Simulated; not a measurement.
# Energy landscape near a Cu$_{3}$Pt structure

These are results of DFT PBE, scalar-relativistic, plane waves, PAW, not measurements.

Cutoff 420 eV; k points 10×10×10 on the computed 4-atom cell (Γ-centred); Gaussian smearing, width 0.10 eV; no spin polarisation.

Reference cell:

```yaml
crystal:
  lattice:
    - [3.71000, 0.00000, 0.00000]
    - [0.00000, 3.71000, 0.00000]
    - [0.00000, 0.00000, 3.71000]
  atoms:
    - { symbol: Cu, position: [0.00000, 0.50000, 0.50000] }
    - { symbol: Cu, position: [0.50000, 0.00000, 0.50000] }
    - { symbol: Cu, position: [0.50000, 0.50000, 0.00000] }
    - { symbol: Pt, position: [0.00000, 0.00000, 0.00000] }
```

Each variant moves atoms of this cell by the vectors given, if any (Å), and then applies a symmetric strain (tensor components, Cartesian axes). The reference cell isn't relaxed at this level. Energies are per atom at zero smearing, counted from the lowest variant. Pressure is positive in compression.

1. strain (xx yy zz yz xz xy, %) 2.67 3.51 3.34 -0.09 0.29 -0.10; moves: Cu1 (-0.051, 0.030, -0.029); Cu2 (0.164, -0.177, 0.010); Cu3 (-0.035, 0.140, 0.001); Pt4 (-0.079, 0.007, 0.019)
2. strain (xx yy zz yz xz xy, %) 1.09 3.96 3.62 -0.11 3.00 1.73; moves: Cu1 (0.098, -0.065, -0.077); Cu2 (-0.063, 0.025, -0.011); Cu3 (-0.070, -0.027, 0.031); Pt4 (0.035, 0.067, 0.058)
3. strain (xx yy zz yz xz xy, %) 4.45 -0.71 3.12 1.30 -2.80 0.66; moves: Cu1 (-0.104, 0.098, -0.263); Cu2 (0.011, -0.210, 0.087); Cu3 (0.188, 0.055, -0.057); Pt4 (-0.095, 0.056, 0.234)
4. no strain; moves: Cu3 (0.375, 0.000, 0.000)
5. strain (xx yy zz yz xz xy, %) -1.81 -4.81 -1.81 0.00 0.00 0.00; moves: Cu1 (0.000, -0.138, 0.000); Cu2 (0.000, 0.056, 0.000); Cu3 (0.000, -0.138, 0.000); Pt4 (0.000, 0.221, 0.000)
6. no strain; moves: Cu2 (0.000, 0.000, 0.090)
7. no strain; moves: Pt4 (0.011, 0.043, -0.006)
8. strain (xx yy zz yz xz xy, %) 4.52 4.52 4.52 0.00 0.00 0.00
9. no strain; moves: Cu2 (0.000, 0.000, 0.045)

Q: Order the variants by energy, lowest first.

A: 9 (0.0 meV/atom), 7 (0.8 meV/atom), 6 (6.0 meV/atom), 8 (81.9 meV/atom), 2 (93.7 meV/atom), 1 (117.7 meV/atom), 4 (143.3 meV/atom), 5 (360.4 meV/atom), 3 (370.1 meV/atom). Neighbours within 1 meV/atom are level.

Q: Order them by pressure, highest first.

A: 5 (35.31 GPa), 4 (9.58 GPa), 3 (9.06 GPa), 6 (2.80 GPa), 7 (2.53 GPa), 9 (2.49 GPa), 2 (-6.40 GPa), 1 (-6.64 GPa), 8 (-14.70 GPa).

Spin–orbit coupling is left out, which can shift energies with elements as heavy as these.

Time and hardware: 9 timed runs behind this (PBE single point; inputs of 4 atoms) took 7.2 s to 2.2 min of wall time each (median 35 s), on one thread (processor not recorded). The program was a development build.
